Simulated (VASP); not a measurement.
Crystal: H8PtN2Cl6.

```
H Pt N Cl
1.0
     0.00000    5.00607    5.00607
     5.00607    0.00000    5.00607
     5.00607    5.00607    0.00000
H Pt N Cl
8 1 2 6
Direct
  0.69045 0.92865 0.69045
  0.30955 0.30955 0.30955
  0.07135 0.30955 0.30955
  0.30955 0.30955 0.07135
  0.92865 0.69045 0.69045
  0.69045 0.69045 0.92865
  0.69045 0.69045 0.69045
  0.30955 0.07135 0.30955
  0.00000 0.00000 0.00000
  0.75000 0.75000 0.75000
  0.25000 0.25000 0.25000
  0.76491 0.76491 0.23509
  0.76491 0.23509 0.76491
  0.23509 0.76491 0.23509
  0.23509 0.76491 0.76491
  0.76491 0.23509 0.23509
  0.23509 0.23509 0.76491
```

The cell comes from a database or a generator and needn't be the stable form of this composition.

Base run:

* Program: VASP 6.6.1
* Functional: PBE
* Potentials or basis: VASP PAW PBE potentials, release 64 (H, Pt, N, Cl)
* Cutoff: 520 eV
* k mesh: 5 × 5 × 5
* Occupations: fermi-dirac, width 0.02 eV
* Spin: no spin polarisation

Its results: band gap on the k mesh 1.81 eV, direct; pressure -0.2 GPa; largest force 0.088 eV/Å.

Q: The run is repeated on the same cell with these changes: functional from PBE to r2SCAN; further incar settings from LREAL = Auto; ALGO = Fast; EDIFF = 1e-08; NBANDS = 49 to LREAL = Auto; ALGO = Normal; EDIFF = 1e-08; NBANDS = 49. What comes out?

A: Band gap on the k mesh 2.10 eV, direct; pressure -2.0 GPa; largest force 0.305 eV/Å.

Caveats: spin-orbit coupling is left out, which moves the levels of the heavy elements; an odd mesh through Γ misses points on the zone boundary, where band edges often lie; the PAW data sets were made with another functional, which shifts forces and pressure a little (some runs).

Of two timed runs behind this (inputs of 17 atoms), the shorter took 3.9 min of wall time and the longer 15 min, on one MPI rank of AMD EPYC 7R13 (Zen 3). Launch command: `mpirun -np 1 vasp_std > vasp.out`. The hosts were shared with other jobs.
